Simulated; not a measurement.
## Symmetry broken, then relaxed in CdSO₄

All numbers below come from DFT LDA, scalar-relativistic, plane waves, PAW. The runs took a 420 eV cutoff, a Γ-centred 4×6×6 mesh and Gaussian smearing (0.05 eV). No spin polarisation. Energies are free energies at this smearing, counted from the undisturbed cell; pressure is positive in compression.

The starting cell (relaxed at this level; it needn't be the usual structure):

```
Cd S O
1.0
     6.46421    0.00000    0.00000
     0.00000    4.62138    0.00000
     0.00000    0.00000    4.65737
Cd S O
2 2 8
Direct
  0.00000 0.13902 0.25059
  0.50000 0.86098 0.75059
  0.00000 0.66148 0.73121
  0.50000 0.33852 0.23121
  0.00000 0.34841 0.67337
  0.50000 0.65159 0.17337
  0.00000 0.69733 0.04625
  0.50000 0.30267 0.54625
  0.18202 0.80401 0.59709
  0.81798 0.80401 0.59709
  0.68202 0.19599 0.09709
  0.31798 0.19599 0.09709
```

The atoms are displaced (Å, in the unstrained cell):

```tsv
atom	ux	uy	uz
Cd1	0.110	-0.075	-0.002
Cd2	0.016	0.084	0.065
S3	-0.053	-0.127	-0.066
S4	-0.102	-0.024	-0.062
O5	-0.013	-0.036	0.094
O6	0.110	-0.009	-0.117
O7	-0.110	0.088	0.011
O8	-0.022	-0.048	0.017
O9	-0.075	0.055	0.006
O10	0.020	0.100	-0.011
O11	0.159	0.118	0.003
O12	-0.040	-0.125	0.063
```

Cell and atoms are then relaxed.

**Question.** Does the relaxation return to the undisturbed structure?

**Answer.** Yes (up to a choice of domain or origin): same space group and volume, and an energy 0.0 meV/atom from it. The disturbance itself cost 224.0 meV/atom. The final space group reads Pmn2_1 (tolerance 0.05 Å) and the volume changes by 0.01 %.

Final structure:

```xyz
12
Lattice="6.4639 0.0001 0.0000 0.0001 4.6213 0.0000 0.0000 0.0000 4.6580" Properties=species:S:1:pos:R:3 pbc="T T T"
Cd    6.4637    0.6432    1.1669
Cd    3.2322    3.9783    3.4959
S     0.0002    3.0571    3.4060
S     3.2318    1.5642    1.0771
O     0.0000    1.6104    3.1364
O     3.2320    3.0109    0.8074
O     6.4639    3.2229    0.2152
O     3.2321    1.3986    2.5443
O     1.1769    3.7157    2.7815
O     5.2876    3.7161    2.7813
O     4.4083    0.9054    0.4523
O     2.0551    0.9056    0.4526
```

The relaxation, step by step (energy from the first step; small jumps at an unchanged geometry come where the plane waves are selected anew for the new cell):

```tsv
step	ΔE (meV/atom)	largest force component (eV/Å)	pressure (GPa)
1	0.0	12.589	0.08
2	-124.7	7.191	-3.94
3	-213.8	0.646	1.51
4	-221.5	0.350	0.28
5	-224.0	0.033	0.00
6	-224.0	0.012	0.03
7	-224.0	0.003	0.01
8	-224.0	0.003	-0.01
```

Frames along the relaxation (Å, eV/Å):

```xyz
12
Lattice="6.464 0.000 0.000 0.000 4.621 0.000 0.000 0.000 4.657" Properties=species:S:1:pos:R:3:forces:R:3 pbc="T T T" step=1
Cd    0.110    0.568    1.165   -2.267   -0.057    0.659
Cd    3.248    4.063    3.561    0.297   -0.403   -1.074
S    -0.053    2.929    3.339   -0.438   12.589    4.315
S     3.130    1.540    1.015    8.531    1.775    3.132
O    -0.013    1.574    3.230    0.177   -6.105   -1.492
O     3.342    3.002    0.691   -2.248   -1.921    1.328
O    -0.110    3.311    0.226    0.551   -2.581   -2.775
O     3.210    1.351    2.561   -0.791    1.197   -2.864
O     1.101    3.771    2.787    0.686   -1.932    0.118
O     5.308    3.815    2.770   -0.303   -2.342   -0.160
O     4.568    1.024    0.455   -4.483   -0.337    0.520
O     2.016    0.780    0.515    0.288    0.115   -1.706
12
Lattice="6.468 -0.006 -0.071 -0.004 4.697 0.038 -0.051 0.038 4.705" Properties=species:S:1:pos:R:3:forces:R:3 pbc="T T T" step=2
Cd   -0.002    0.528    1.175   -0.842    0.054    0.299
Cd    3.228    4.139    3.568    0.041   -0.086   -0.382
S    -0.046    3.049    3.409    0.089    7.191    3.900
S     3.129    1.594    1.023    5.358    0.501    2.063
O     0.010    1.662    3.225   -0.107   -2.920   -1.383
O     3.288    3.052    0.727   -1.460   -1.232    0.642
O    -0.019    3.275    0.242    0.244   -1.317   -2.196
O     3.177    1.410    2.544   -0.248    0.766   -2.005
O     1.104    3.880    2.854    0.176   -1.466    0.001
O     5.280    3.883    2.802   -0.104   -1.650   -0.324
O     4.466    1.010    0.413   -3.115   -0.014    0.547
O     1.991    0.857    0.508   -0.032    0.173   -1.160
12
Lattice="6.488 0.034 -0.087 0.024 4.469 0.032 -0.063 0.033 4.758" Properties=species:S:1:pos:R:3:forces:R:3 pbc="T T T" step=3
Cd   -0.028    0.677    1.218    0.073    0.115    0.048
Cd    3.258    3.790    3.544   -0.105   -0.023   -0.023
S    -0.036    3.007    3.529    0.125    0.499   -0.307
S     3.240    1.497    1.043    0.106    0.646   -0.139
O    -0.052    1.574    3.256   -0.025   -0.422   -0.132
O     3.289    2.963    0.824   -0.111   -0.374   -0.038
O    -0.017    3.154    0.233    0.061   -0.217    0.254
O     3.258    1.304    2.502    0.086    0.108    0.331
O     1.150    3.649    2.914    0.387   -0.055   -0.012
O     5.310    3.723    2.783   -0.302   -0.194    0.012
O     4.392    0.856    0.357    0.056    0.087    0.191
O     2.033    0.913    0.438   -0.353   -0.170   -0.185
12
Lattice="6.475 0.012 -0.012 0.009 4.664 0.019 -0.008 0.019 4.596" Properties=species:S:1:pos:R:3:forces:R:3 pbc="T T T" step=4
Cd   -0.021    0.671    1.148   -0.073   -0.024   -0.028
Cd    3.275    3.972    3.449   -0.018    0.137   -0.027
S     0.028    3.105    3.380    0.087    0.257   -0.084
S     3.209    1.580    1.063   -0.070    0.043    0.048
O     0.018    1.663    3.114   -0.076   -0.350   -0.044
O     3.226    3.037    0.844    0.013    0.262   -0.149
O     0.014    3.261    0.249   -0.016    0.041   -0.043
O     3.211    1.385    2.524    0.137   -0.119    0.022
O     1.209    3.753    2.756   -0.011    0.036    0.120
O     5.338    3.785    2.726   -0.156    0.049    0.069
O     4.381    0.951    0.402    0.177   -0.208    0.140
O     2.024    0.958    0.432    0.007   -0.124   -0.022
12
Lattice="6.474 -0.013 0.009 -0.009 4.616 0.000 0.006 0.000 4.651" Properties=species:S:1:pos:R:3:forces:R:3 pbc="T T T" step=5
Cd   -0.008    0.655    1.155    0.005   -0.004    0.017
Cd    3.240    3.953    3.489   -0.012    0.008    0.011
S     0.001    3.059    3.399    0.010    0.004    0.003
S     3.233    1.551    1.083    0.008   -0.006   -0.012
O    -0.004    1.611    3.132   -0.002    0.022   -0.017
O     3.243    2.999    0.815   -0.019   -0.014   -0.017
O    -0.008    3.222    0.216    0.000    0.004   -0.001
O     3.233    1.387    2.551    0.010   -0.003   -0.003
O     1.180    3.714    2.778   -0.029   -0.019    0.010
O     5.300    3.710    2.784    0.026   -0.033    0.004
O     4.407    0.886    0.459   -0.021    0.022    0.004
O     2.054    0.898    0.458    0.025    0.018    0.002
12
Lattice="6.465 0.002 -0.001 0.001 4.620 0.000 -0.001 0.000 4.657" Properties=species:S:1:pos:R:3:forces:R:3 pbc="T T T" step=6
Cd   -0.001    0.646    1.164    0.001   -0.006    0.006
Cd    3.234    3.975    3.492    0.000    0.006    0.004
S     0.001    3.056    3.406   -0.001    0.004   -0.005
S     3.232    1.564    1.076    0.000   -0.004   -0.001
O     0.000    1.610    3.136    0.001   -0.009   -0.002
O     3.233    3.011    0.807    0.000    0.010   -0.004
O     0.001    3.221    0.216    0.000    0.006    0.006
O     3.233    1.399    2.543   -0.001   -0.007    0.008
O     1.178    3.714    2.782   -0.012    0.001   -0.003
O     5.289    3.717    2.780    0.010    0.002   -0.003
O     4.409    0.905    0.451   -0.010   -0.001   -0.003
O     2.055    0.906    0.452    0.012   -0.002   -0.003
12
Lattice="6.464 0.000 0.000 0.000 4.621 0.000 0.000 0.000 4.658" Properties=species:S:1:pos:R:3:forces:R:3 pbc="T T T" step=7
Cd    0.000    0.643    1.167    0.000   -0.001    0.001
Cd    3.232    3.978    3.496    0.000    0.001    0.001
S     0.000    3.057    3.406    0.000    0.003   -0.003
S     3.232    1.564    1.077    0.000   -0.003   -0.003
O     0.000    1.610    3.136    0.000   -0.001    0.001
O     3.232    3.011    0.807    0.000    0.001    0.001
O     0.000    3.223    0.215    0.000    0.000    0.000
O     3.232    1.399    2.544    0.000    0.000    0.000
O     1.177    3.716    2.782   -0.001   -0.001    0.001
O     5.288    3.716    2.781    0.001   -0.001    0.001
O     4.408    0.905    0.452   -0.001    0.001    0.001
O     2.055    0.906    0.453    0.001    0.001    0.000
12
Lattice="6.464 0.000 0.000 0.000 4.621 0.000 0.000 0.000 4.658" Properties=species:S:1:pos:R:3:forces:R:3 pbc="T T T" step=8
Cd    0.000    0.643    1.167    0.000   -0.001    0.001
Cd    3.232    3.978    3.496    0.000    0.001    0.001
S     0.000    3.057    3.406    0.000    0.003   -0.003
S     3.232    1.564    1.077    0.000   -0.003   -0.003
O     0.000    1.610    3.136    0.000   -0.001    0.001
O     3.232    3.011    0.807    0.000    0.001    0.001
O     0.000    3.223    0.215    0.000    0.000    0.000
O     3.232    1.399    2.544    0.000    0.001    0.000
O     1.177    3.716    2.782   -0.001   -0.001    0.001
O     5.288    3.716    2.781    0.001   -0.001    0.001
O     4.408    0.905    0.452   -0.001    0.001    0.001
O     2.055    0.906    0.453    0.001    0.001    0.000
```

Cost: 3 runs of about 11 core-minutes in all, on Arm Neoverse V2 (shared hosts).